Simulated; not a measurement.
# MnAu (P4/mmm): a series of runs

The runs below take MnAu through single point, with PBEsol.

Everything below comes from runs of the program. Logs are shortened: lines on timing, memory, paths and dates and some standing lists are left out, and cuts for length are marked.

## 1. The crystal as given

It takes space group P4/mmm (No. 123, tetragonal). The conventional cell has a = 3.189 Å, b = 3.189 Å, c = 3.310 Å, α = 90.00°, β = 90.00°, γ = 90.00°. Au (site symmetry 4/mmm) has 8 Mn at 2.80 Å and 4 Au at 3.19 Å as nearest neighbours. Mn (site symmetry 4/mmm) is surrounded by 8 Au at 2.80 Å and 4 Mn at 3.19 Å.

The cell comes from a database or a generator and needn't be the stable form of this composition.

## 2. Single point, PBEsol, collinear spin, program default start

Contents of input.yaml:

```yaml
crystal:
  lattice:
    - [3.188725, 0.0, 0.0]
    - [0.0, 3.188725, 0.0]
    - [0.0, 0.0, 3.309863]
  atoms:
    - { symbol: Au, position: [0.0, 0.0, 0.0] }
    - { symbol: Mn, position: [0.5, 0.5, 0.5] }
hamiltonian:
  xc: pbesol
  pseudopotentials: { kind: paw }
magnetization:
  spin_polarized: true
  initial_magnetization: 0.0
  spin_locking: { lock_magnetization: hard }
kpoints:
  mp_grid: { grid: [7, 7, 7] }
scf:
  occupations: { method: fermi_dirac, width: 0.05 }
  lower_state_search: "off"
output:
  forces: true
  stress: true
  eigenvalues: true
  write_density: true
  write_potential: true
  elf: true
  volumetric_format: npy
```

Potentials or basis: built-in PAW.

Run with:

```sh
$ dft run input.yaml --threads 2 --pin off --max-ram 5632MiB --backend cpu --events-out ev --progress --plain --runs-dir out
```

The program printed:

```text
Warning: output.stress: scf.convergence.dr2_threshold = 1e-7 eV (the SCF's general default) is looser than the 2e-10 eV advised for a printed stress (1e-10 eV for each atom of the cell: 2). What an SCF threshold leaves in a stress goes as its square root, and in the free energy as the threshold itself, and one threshold admits the most on a small cell: of the crystals measured, under no hybrid functional and no lock of the moments, on runs that ended without the residual-converged pass, on stresses that held no estimate of that error, the worst erred by over 100 MPa in a component at 1e-7 eV an atom and by under 5 at 1e-10. Set scf.convergence.dr2_threshold to 2e-10 eV or tighter. The threshold is an SCF's pass mark: one that does not reach it within its budget of iterations ends unconverged, or closes short of it on a stop that the run arms, and scf.convergence.dr2_threshold's page says what that costs each kind of run
Warning: RAYON_NUM_THREADS=2 ignored (pool sized by the plan → 2); use --threads N
Engine: dft, aarch64-unknown-linux-gnu
Pseudopotentials: kind: paw
Pseudopotential: Au, paw, valence charge 19, recommended cutoff 420 eV (normal), Au.paw
Pseudopotential: Mn, paw, valence charge 15, recommended cutoff 420 eV (normal), Mn.paw
Functional definition: PBEsol
  exchange = pbesol_x
  correlation = pbesol_c
Crystal: 2 atoms, lattice volume = 33.655 Å³
Basis set: ecut = 420 eV, 675 PW (Γ), exchange–correlation on 48×48×48 points (8 copies of the dense FFT grid, shifted against one another)
Bands: 21, of which v1, the nominal top of the filled ones, is band 17 counted from 1 (16 counted from 0)
Symmetry: 16 space group operations
Space group: P4/mmm (ITA 123), of the structure as read, at distance tolerance 3.2e-5 Å
k-points: 40 of 343
Non-local potential: Au, projectors of the file, l = 0: 3, l = 1: 2, l = 2: 2, l = 3: 1
Non-local potential: Mn, projectors of the file, l = 0: 3, l = 1: 2, l = 2: 3, l = 3: 1
PAW form: soft (Blöchl's): semilocal exchange-correlation on the pseudo side does not see the compensation charge
PAW frozen core: Au, regenerated for the run's functional, and the local potential with it (the file was generated under x = pbe(κ = 0.804, μ = 0.2195149727645171), c = pbe(β = 0.06672455060314922))
PAW frozen core: Mn, regenerated for the run's functional, and the local potential with it (the file was generated under x = pbe(κ = 0.804, μ = 0.2195149727645171), c = pbe(β = 0.06672455060314922))
PAW one-centre angular grid: Au, 590 points (default); XC on 64 Gauss nodes
PAW one-centre angular grid: Mn, 590 points (default); XC on 64 Gauss nodes
Initial density: superposition of atomic densities (chi_scale 0.1, normalization cell, long waves kept (reshape's long-wave potential 0.00 eV rms))
Initial wavefunctions: pseudopotential atomic-orbital guess
Functional: x = pbesol(κ = 0.804, μ = 0.12345679012345678), c = pbesol(β = 0.046)
SCF iter   1: F=—  HF=-16899.229592 eV  |F-HF|=—  |Δ(HF+E_count)|=         —  Δρ=3.94e-1 (↑3.94e-1 ↓3.94e-1)  dr2=2.95e2  dr2_m=0.00e0  M=0.000 μB ∫|m|=0.000 μB  β_m=0.30  ethr=3.10e-3  ⟨swp⟩=4.0  Hψ=3097  notcnv=0
preconditioner: auto → none  [metal: Δε(μ)=0.026 eV  Ē_g=6.442 eV  σ=0.050 eV  W_gap=0.13  n_scr=6 (ndim 8)  ℏωp=27.2 eV  f_vac=0.000  D(μ)=2.13/eV (n_scr^D=26)  sad-step TF]
SCF iter   2: F=—  HF=-16879.953276 eV  |F-HF|=—  |Δ(HF+E_count)|=    1.93e1  Δρ=1.90e-1 (↑1.90e-1 ↓1.90e-1)  dr2=3.73e1  dr2_m=0.00e0  M=0.000 μB ∫|m|=0.000 μB  β_m=0.26  ethr=3.10e-3  ⟨swp⟩=4.0  Hψ=2431  notcnv=0
SCF iter   3: F=—  HF=-16874.907875 eV  |F-HF|=—  |Δ(HF+E_count)|=    5.05e0  Δρ=8.32e-2 (↑8.32e-2 ↓8.32e-2)  dr2=7.72e0  dr2_m=0.00e0  M=0.000 μB ∫|m|=0.000 μB  β_m=0.29  ethr=3.10e-3  ⟨swp⟩=4.0  Hψ=2187  notcnv=0
SCF iter   4: F=—  HF=-16874.017754 eV  |F-HF|=—  |Δ(HF+E_count)|=   8.90e-1  Δρ=1.83e-2 (↑1.83e-2 ↓1.83e-2)  dr2=4.45e-1  dr2_m=0.00e0  M=0.000 μB ∫|m|=0.000 μB  β_m=0.39  ethr=3.10e-3  ⟨swp⟩=2.8  Hψ=1826  notcnv=0
SCF iter   5: F=—  HF=-16874.033764 eV  |F-HF|=—  |Δ(HF+E_count)|=   1.60e-2  Δρ=1.29e-2 (↑1.29e-2 ↓1.29e-2)  dr2=2.05e-1  dr2_m=0.00e0  M=0.000 μB ∫|m|=0.000 μB  β_m=0.50  ethr=1.31e-3  ⟨swp⟩=2.5  Hψ=1753  notcnv=0
SCF iter   6: F=—  HF=-16874.025595 eV  |F-HF|=—  |Δ(HF+E_count)|=   8.17e-3  Δρ=3.57e-3 (↑3.57e-3 ↓3.57e-3)  dr2=1.06e-2  dr2_m=0.00e0  M=0.000 μB ∫|m|=0.000 μB  β_m=0.58  ethr=6.03e-4  ⟨swp⟩=2.0  Hψ=1122  notcnv=0
SCF iter   7: F=—  HF=-16874.024508 eV  |F-HF|=—  |Δ(HF+E_count)|=   1.09e-3  Δρ=3.21e-3 (↑3.21e-3 ↓3.21e-3)  dr2=1.25e-2  dr2_m=0.00e0  M=0.000 μB ∫|m|=0.000 μB  β_m=0.47  ethr=3.13e-5  ⟨swp⟩=2.0  Hψ=1910  notcnv=0
SCF iter   8: F=—  HF=-16874.023727 eV  |F-HF|=—  |Δ(HF+E_count)|=   7.80e-4  Δρ=2.13e-3 (↑2.13e-3 ↓2.13e-3)  dr2=6.40e-3  dr2_m=0.00e0  M=0.000 μB ∫|m|=0.000 μB  β_m=0.52  ethr=3.13e-5  ⟨swp⟩=1.0  Hψ=848  notcnv=0
SCF iter   9: F=—  HF=-16874.023103 eV  |F-HF|=—  |Δ(HF+E_count)|=   6.25e-4  Δρ=6.09e-4 (↑6.09e-4 ↓6.09e-4)  dr2=6.33e-4  dr2_m=0.00e0  M=0.000 μB ∫|m|=0.000 μB  β_m=0.76  ethr=1.88e-5  ⟨swp⟩=1.6  Hψ=884  notcnv=0
SCF iter  10: F=—  HF=-16874.023042 eV  |F-HF|=—  |Δ(HF+E_count)|=   6.02e-5  Δρ=1.75e-4 (↑1.75e-4 ↓1.75e-4)  dr2=4.42e-5  dr2_m=0.00e0  M=0.000 μB ∫|m|=0.000 μB  β_m=0.80  ethr=1.86e-6  ⟨swp⟩=1.2  Hψ=858  notcnv=0
SCF iter  11: F=—  HF=-16874.023050 eV  |F-HF|=—  |Δ(HF+E_count)|=   7.28e-6  Δρ=6.93e-6 (↑6.93e-6 ↓6.93e-6)  dr2=6.23e-8  dr2_m=0.00e0  M=0.000 μB ∫|m|=0.000 μB  β_m=0.85  ethr=2.94e-10  ⟨swp⟩=8.3  Hψ=6586  notcnv=0
SCF iter  12: F=-16874.023050 eV  HF=-16874.023050 eV  |F-HF|=5.42e-9  |Δ(HF+E_count)|=   1.52e-8  Δρ=1.82e-6 (↑1.82e-6 ↓1.82e-6)  dr2=5.55e-9  dr2_m=0.00e0  M=0.000 μB ∫|m|=0.000 μB  ethr=1.83e-10  ⟨swp⟩=5.2  Hψ=5012  notcnv=0
SCF 1 converged in 12 iterations: F = -16874.023050 eV  dr2 = 5.55e-9
SCF converged after 12 iterations
Stability checked in part: among states of this total moment the steps that led to this state did not find it unstable. No probe was made; neither looks for a lower state of another moment (fixed_total_moment; see scf.lower_state_search)
Magnetization: 0.0000 μB (17.0000 up, 17.0000 down)
Absolute magnetization: 0.0000 μB (∫|ρ↑−ρ↓|)
Spin contamination: 0.0000 ħ² per cell (⟨S²⟩ above its minimum at these occupations)
Per-site moments (μB) at R_I (Å): [(0.0, 1.1537310003580281), (0.0, 1.1537310003580281)]
Free energy (F): -16874.023050 eV
Harris-Foulkes:  -16874.023050 eV  (|F-HF|=5.42e-9)
Internal energy: -16873.989380 eV  (E = F + TS)
E sigma→0 (E₀):  -16874.006215 eV
Entropy (-TS):   -0.033669 eV (-16.835 meV/atom)
Fermi energy:    16.024233 (↑ 16.024233, ↓ 16.024233) eV
--- Per-component energies (eV) ---
  E_band       = -504.359433
  E_kinetic    = 903.184999
  E_local      = -3747.161434  (includes V_loc(G=0)·N_el)
  E_nonlocal   = 319.962606
  E_hartree    = 1548.287018
  E_xc         = -336.747820
  E_vxc        = -416.104924  (∫ρ·V_xc dr)
  E_paw        = -10835.049614  (= ΣΔE_a)
  E_vpaw       = -660.816103  (= ΣTr[D̂ρ^β])
  E_aug_tail   = 0.001423  (compensation charges beyond the density's cutoff)
  E_ewald      = -4726.945689
  E_core_change = 0.479129  (= ΣΔE_core)
  E_smearing   = -0.033669  (= −TS)
  E_closure    = -0.000000  (closes the sum)
  Σ components = -16874.023050   (vs F -16874.023050, Δ=0.00e0)
--- Forces (eV/Å), atoms counted from 1 ---
  atom   1  Au    -0.00000000    -0.00000000     0.00000000
  atom   2  Mn     0.00000000    -0.00000000     0.00000000
  max |Σ_I F_I| component: 8.56e-29 eV/Å
--- Stress (GPa, compression-positive) ---
      -26.485006       0.000000       0.000000
        0.000000     -26.485006       0.000000
        0.000000       0.000000     -25.197602
  P = ⅓ Tr σ = -26.0559 GPa (-260.559 kbar)
--- Band table (eV; the first three rows and the last of 80) ---
  k-point 0 ↑: bands = ["-89.4561", "-62.6953", "-40.8024", "-40.7953", "-40.7953", "-31.5620", "-31.5524", "-31.5524", "7.8080", "10.6814", "10.7080", "12.4970", "12.4970", "12.6525", "15.6371", "15.7876", "16.5561", "16.5751", "16.5751", "22.3842", "23.4722"]
  k-point 1 ↑: bands = ["-89.4560", "-62.6951", "-40.8061", "-40.7950", "-40.7950", "-31.5656", "-31.5523", "-31.5523", "8.1306", "10.7697", "10.8736", "12.4414", "12.4414", "12.7036", "15.5091", "15.8007", "16.3393", "16.3393", "16.4846", "20.6304", "24.1620"]
  k-point 2 ↑: bands = ["-89.4558", "-62.6947", "-40.8145", "-40.7942", "-40.7942", "-31.5738", "-31.5521", "-31.5521", "8.9922", "10.9872", "11.3322", "12.3169", "12.3169", "12.8258", "15.2016", "15.6557", "15.9013", "15.9013", "16.3168", "18.0390", "25.9173"]
  k-point 39 ↓: bands = ["-89.4543", "-62.6909", "-40.8225", "-40.8224", "-40.8162", "-31.5758", "-31.5757", "-31.5753", "10.9413", "11.0546", "11.0951", "13.2223", "13.3213", "13.9996", "14.6193", "14.7095", "16.4789", "16.5640", "19.4199", "21.3665", "22.0841"]
```

Run time: 2.3 s. Hardware: 2 threads of Arm Neoverse V1, shared host; peak memory 0.32 GiB.

What came out:

- Free energy: -16874.0230 eV
- Pressure: -26.1 GPa
- Net moment: 0.00 μB per cell
- Absolute moment: 0.00 μB per cell

Stress tensor (GPa, compression positive):
```
-26.49   0.00   0.00
  0.00 -26.49   0.00
  0.00   0.00 -25.20
```

Caveat: the total moment is fixed, so each spin has its own Fermi level; the PAW data sets come from PBE, with cores solved anew for the run's functional, which leaves a small shift of forces and pressure; the thresholds are loose for stress. Spin-orbit coupling is left out, which matters for the levels of Au.

(Part 1 of 2 ends here.)
